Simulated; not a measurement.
Input and command of a calculation (plane waves; scalar-relativistic PAW potentials unless the input names others):

```yaml
crystal:
  lattice:
    - [0.0258449161, 2.2973258793, 2.2973258793]
    - [2.2973258793, 0.0258449161, 2.2973258793]
    - [2.3231707954, 2.3231707954, 0.0]
  atoms:
    - { symbol: Zr, position: [0.0, 0.0, 0.0] }
    - { symbol: "N", position: [0.5, 0.5, 0.5] }
basis:
  ecutwfc: 420
kpoints:
  mp_grid: { grid: [22, 22, 22] }
hamiltonian:
  xc: pbe
  hubbard: { sites: [{ species: "N", l: f, u_eff: 4.0 }] }
scf:
  occupations: { method: gaussian, width: 0.15 }
  max_iter: 80
output:
  forces: true
  eigenvalues: true
  stress: true
```

```bash
dft run input.yaml --threads 1 --pin off --max-ram 2560MiB --backend cpu --events-out ev --progress --plain --runs-dir out
```

Question: Will this input run?

Answer: The program refuses it, because of a U on a shell that isn't there (hamiltonian.hubbard: not typed → {"sites": [{"species": "N", "l": "f", "u_eff": 4.0}]}). Without that key it is accepted.

Abridged log:
```
Error: inconsistent input (hamiltonian.hubbard.sites[].l, hamiltonian.hubbard.sites[].shell): the file of N doesn't list 4f, and it can't be added: PBE doesn't bind the shell 4f of the free atom, whose level lies at +1.14 eV. Type an atom or ion with it (hamiltonian.pseudopotentials.projection_atoms), take another file or name another shell
```